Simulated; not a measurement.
# SrC2 (C2/c): reference runs

How does SrC2 come out in PBE? The cell is run as given and disturbed.

Everything below comes from runs of the program. Logs are shortened: lines on timing, memory, paths and dates and some standing lists are left out, and cuts for length are marked.

**1. The crystal as given**

Symmetry: C2/c, No. 15, monoclinic system. The conventional cell has a = 7.045 Å, b = 4.468 Å, c = 7.684 Å, α = 90.00°, β = 107.22°, γ = 90.00°. Sr (site symmetry 2) is surrounded by 8 C at 2.76 to 3.03 Å. C (site symmetry 1) is surrounded by 1 C at 1.18 Å.

**2. Single point, PBE**

Input file input.yaml:

```yaml
crystal:
  lattice:
    - [3.52275, -2.23405, 0.0]
    - [3.52275, 2.23405, 0.0]
    - [-2.2746643701, 0.0, 7.3391832627]
  atoms:
    - { symbol: Sr, position: [0.1833, 0.8167, 0.75] }
    - { symbol: Sr, position: [0.8167, 0.1833, 0.25] }
    - { symbol: C, position: [0.443, 0.113, 0.561] }
    - { symbol: C, position: [0.887, 0.557, 0.939] }
    - { symbol: C, position: [0.557, 0.887, 0.439] }
    - { symbol: C, position: [0.113, 0.443, 0.061] }
hamiltonian:
  xc: pbe
  pseudopotentials: { kind: paw }
kpoints:
  mp_grid: { grid: [7, 7, 4] }
scf:
  occupations: { method: fermi_dirac, width: 0.05 }
output:
  forces: true
  stress: true
  eigenvalues: true
  write_density: true
  write_potential: true
  elf: true
  volumetric_format: npy
```

Potentials or basis: built-in PAW.

On the command line:

```
> dft run input.yaml --threads 2 --pin off --max-ram 5120MiB --backend cpu --events-out ev --progress --plain --runs-dir out
```

The program printed:

```text
Warning: RAYON_NUM_THREADS=2 ignored (pool sized by the plan → 2); use --threads N
Engine: dft, aarch64-unknown-linux-gnu
Pseudopotentials: kind: paw
Pseudopotential: Sr, paw, valence charge 10, recommended cutoff 420 eV (normal), Sr.paw
Pseudopotential: C, paw, valence charge 4, recommended cutoff 420 eV (normal), C.paw
Functional definition: PBE
  parameter kappa = 0.804
  parameter beta = 0.06672455060314922
  exchange = pbe_x(kappa = kappa, mu = beta*pi^2/3)
  correlation = pbe_c(beta = beta)
Crystal: 6 atoms, lattice volume = 115.519 Å³
Basis set: ecut = 420 eV, 2225 PW (Γ), exchange–correlation on 60×60×108 points (8 copies of the dense FFT grid, shifted against one another)
Bands: 24, of which v1, the nominal top of the filled ones, is band 18 counted from 1 (17 counted from 0)
Symmetry: 4 space group operations
Space group: C2/c (ITA 15), of the structure as read, at distance tolerance 4.9e-5 Å
k-points: 60 of 196
Non-local potential: Sr, projectors of the file, l = 0: 3, l = 1: 2, l = 2: 2
Non-local potential: C, projectors of the file, l = 0: 2, l = 1: 2, l = 2: 1
PAW form: soft (Blöchl's): semilocal exchange-correlation on the pseudo side does not see the compensation charge
PAW one-centre angular grid: Sr, 110 points (default); XC on 64 Gauss nodes
PAW one-centre angular grid: C, 110 points (default); XC on 64 Gauss nodes
Initial density: superposition of atomic densities (neutral atoms: chi_scale 0, normalization atom), corrected by the library's trained network
Initial wavefunctions: pseudopotential atomic-orbital guess
Functional: x = pbe(κ = 0.804, μ = 0.2195149727645171), c = pbe(β = 0.06672455060314922)
SCF iter   1: F=—  HF=-8091.524158 eV  |F-HF|=—  |Δ(HF+E_count)|=         —  Δρ=1.73e-3  dr2=3.83e-3  ethr=1.77e-3  ⟨swp⟩=9.3  Hψ=9478  notcnv=0  defer=3
preconditioner: auto → Resta (q_TF=auto, 2.246 Å⁻¹)  ε∞=3.1  [insulator: Δε(μ)=2.555 eV  Ē_g=13.457 eV  σ=0.050 eV  W_gap=1.00  n_scr=26 (ndim 8)  ℏωp=19.5 eV  f_vac=0.000  D(μ)=0.00/eV (n_scr^D=0)  ε∞_Penn≈3.1]
SCF iter   2: F=—  HF=-8091.532678 eV  |F-HF|=—  |Δ(HF+E_count)|=   8.52e-3  Δρ=9.83e-4  dr2=7.53e-4  ethr=1.06e-5  ⟨swp⟩=2.8  Hψ=3567  notcnv=0  defer=27
SCF iter   3: F=—  HF=-8091.535391 eV  |F-HF|=—  |Δ(HF+E_count)|=   2.71e-3  Δρ=3.75e-4  dr2=1.63e-4  ethr=2.09e-6  ⟨swp⟩=2.0  Hψ=1826  notcnv=0  defer=27
SCF iter   4: F=—  HF=-8091.535773 eV  |F-HF|=—  |Δ(HF+E_count)|=   3.82e-4  Δρ=8.67e-5  dr2=1.46e-5  ethr=4.52e-7  ⟨swp⟩=2.0  Hψ=1826  notcnv=0  defer=27
SCF iter   5: F=—  HF=-8091.535770 eV  |F-HF|=—  |Δ(HF+E_count)|=   2.61e-6  Δρ=2.37e-5  dr2=9.00e-7  ethr=4.07e-8  ⟨swp⟩=2.7  Hψ=2228  notcnv=0  defer=27
SCF iter   6: F=-8091.535771 eV  HF=-8091.535771 eV  |F-HF|=1.40e-8  |Δ(HF+E_count)|=   9.41e-7  Δρ=3.90e-6  dr2=1.73e-8  ethr=2.78e-10  ⟨swp⟩=16.2  Hψ=13916  notcnv=0
SCF 1 converged in 6 iterations: F = -8091.535771 eV  dr2 = 1.73e-8
SCF converged after 6 iterations
Free energy (F): -8091.535771 eV
Harris-Foulkes:  -8091.535771 eV  (|F-HF|=1.40e-8)
Internal energy: -8091.535771 eV  (E = F + TS)
E sigma→0 (E₀):  -8091.535771 eV
Fermi energy:    5.667035 eV
--- Per-component energies (eV) ---
  E_band       = -229.892640
  E_kinetic    = 845.323300
  E_local      = -1870.049397  (includes V_loc(G=0)·N_el)
  E_nonlocal   = 520.068028
  E_hartree    = 471.569981
  E_xc         = -538.171648
  E_vxc        = -560.541122  (∫ρ·V_xc dr)
  E_paw        = -5786.145937  (= ΣΔE_a)
  E_vpaw       = -107.833362  (= ΣTr[D̂ρ^β])
  E_aug_tail   = 0.000026  (compensation charges beyond the density's cutoff)
  E_ewald      = -1734.130123
  E_smearing   = -0.000000  (= −TS)
  E_closure    = 0.000000  (closes the sum)
  Σ components = -8091.535771   (vs F -8091.535771, Δ=0.00e0)
--- Forces (eV/Å), atoms counted from 1 ---
  atom   1  Sr     0.00000000    -0.14204047     0.00000000
  atom   2  Sr     0.00000000     0.14204047    -0.00000000
  atom   3  C      0.75013413     5.14573073     5.70851898
  atom   4  C     -0.75013413     5.14573073    -5.70851898
  atom   5  C     -0.75013413    -5.14573073    -5.70851898
  atom   6  C      0.75013413    -5.14573073     5.70851898
  max |Σ_I F_I| component: 1.78e-15 eV/Å
--- Stress (GPa, compression-positive) ---
        0.428139       0.000000       1.331788
        0.000000       8.690910      -0.000000
        1.331789      -0.000000      15.537724
  P = ⅓ Tr σ = 8.2189 GPa (82.189 kbar)
--- Band table (eV; the first three rows and the last of 60) ---
  k-point 0: bands = ["-28.6345", "-28.6221", "-11.0136", "-10.6523", "-10.5713", "-10.5646", "-10.5555", "-10.5554", "-8.0457", "-7.6182", "0.7644", "2.1652", "2.6218", "2.8520", "3.1227", "3.2521", "3.5412", "4.2663", "8.0649", "8.6867", "9.1422", "9.2488", "10.3301", "11.0471"]
  k-point 1: bands = ["-28.6327", "-28.6240", "-10.9671", "-10.7149", "-10.5686", "-10.5685", "-10.5540", "-10.5514", "-7.9771", "-7.6759", "0.9064", "1.8473", "2.5719", "2.9105", "3.1121", "3.4231", "3.5617", "4.2627", "8.1411", "8.8514", "8.9244", "9.3059", "10.4420", "10.9130"]
  k-point 2: bands = ["-28.6283", "-28.6283", "-10.8477", "-10.8477", "-10.5706", "-10.5706", "-10.5497", "-10.5497", "-7.8211", "-7.8211", "1.3023", "1.3023", "2.7616", "2.7616", "3.1832", "3.1832", "4.0565", "4.0565", "8.4013", "8.4013", "9.3312", "9.3312", "10.5298", "10.5298"]
  k-point 59: bands = ["-28.6134", "-28.6134", "-10.8600", "-10.8600", "-10.7191", "-10.7191", "-10.6424", "-10.6424", "-7.7469", "-7.7469", "1.6299", "1.6299", "2.3318", "2.3318", "2.8713", "2.8713", "4.0592", "4.0592", "8.2601", "8.2601", "10.2025", "10.2025", "11.1587", "11.1587"]
```

Wall time 5 s (2 threads of Arm Neoverse V2, shared host); peak memory 0.41 GiB.

Results:

| Item | Value |
| --- | --- |
| Free energy | -8091.5358 eV |
| Pressure | 8.2 GPa |
| Largest force | 7.722 eV/Å |
| Band gap on the k mesh | 2.55 eV, indirect (least direct gap 2.82 eV) |

Forces on the atoms (eV/Å):
```
Sr   0.000 -0.142  0.000
Sr   0.000  0.142  0.000
C    0.750  5.146  5.709
C   -0.750  5.146 -5.709
C   -0.750 -5.146 -5.709
C    0.750 -5.146  5.709
```

Caveat: odd divisions of the mesh miss points on the zone boundary, where band edges often lie, so the gap on the mesh can be too wide; forces of over 1 eV/Å show positions far from the minimum, so gaps and moduli don't describe the material at rest. A k mesh can miss the band edges.

**3. Single point, PBE (atoms moved at random, drawn with an rms of 0.05 Å)**

Input file input.yaml:

```yaml
crystal:
  lattice:
    - [3.52275, -2.23405, 0.0]
    - [3.52275, 2.23405, 0.0]
    - [-2.2746643701, 0.0, 7.3391832627]
  atoms:
    - { symbol: Sr, position: [0.188816, 0.818393, 0.744857] }
    - { symbol: Sr, position: [0.828451, 0.173329, 0.252052] }
    - { symbol: C, position: [0.448057, 0.111497, 0.562332] }
    - { symbol: C, position: [0.877688, 0.566457, 0.942745] }
    - { symbol: C, position: [0.553912, 0.894627, 0.435103] }
    - { symbol: C, position: [0.113604, 0.436546, 0.054561] }
hamiltonian:
  xc: pbe
  pseudopotentials: { kind: paw }
kpoints:
  mp_grid: { grid: [7, 7, 4] }
scf:
  occupations: { method: fermi_dirac, width: 0.05 }
output:
  forces: true
  stress: true
  eigenvalues: true
```

Potentials or basis: built-in PAW.

On the command line:

```
> dft run input.yaml --threads 2 --pin off --max-ram 5120MiB --backend cpu --events-out ev --progress --plain --runs-dir out
```

It took 11 s on 2 threads of Arm Neoverse V2, shared host; peak memory 0.46 GiB.

It converged, with:

```
Free energy            : -8091.4004 eV
Pressure               : 8.9 GPa
Largest force          : 9.837 eV/Å
Band gap on the k mesh : 2.54 eV, indirect (least direct gap 2.82 eV)
```

Forces in eV/Å, atoms in the order of the input:
```
Sr  -0.149 -0.097  0.421
Sr   0.063  0.310 -0.420
C    0.668  4.608  5.423
C   -0.884  6.852 -6.870
C   -0.678 -4.701 -5.422
C    0.981 -6.973  6.868
```

Stress tensor (GPa, compression positive):
```
 0.44 -0.52  1.23
-0.52 10.30 -2.13
 1.23 -2.13 16.02
```

Levels at points of the mesh, in eV from the valence-band top:
| k point | band 14 | band 15 | band 16 | band 17 | band 18 | band 19 | band 20 | band 21 | band 22 | band 23 |
| --- | --- | --- | --- | --- | --- | --- | --- | --- | --- | --- |
| (0.00, 0.00, 0.00) | -1.58 | -1.31 | -1.12 | -0.84 | -0.13 | 3.64 | 4.29 | 4.85 | 4.91 | 5.91 |
| (0.00, 0.00, -0.50) | -1.54 | -1.37 | -1.07 | -0.36 | -0.33 | 3.85 | 4.19 | 4.79 | 5.17 | 6.09 |

Caveat: odd divisions of the mesh miss points on the zone boundary, where band edges often lie, so the gap on the mesh can be too wide.
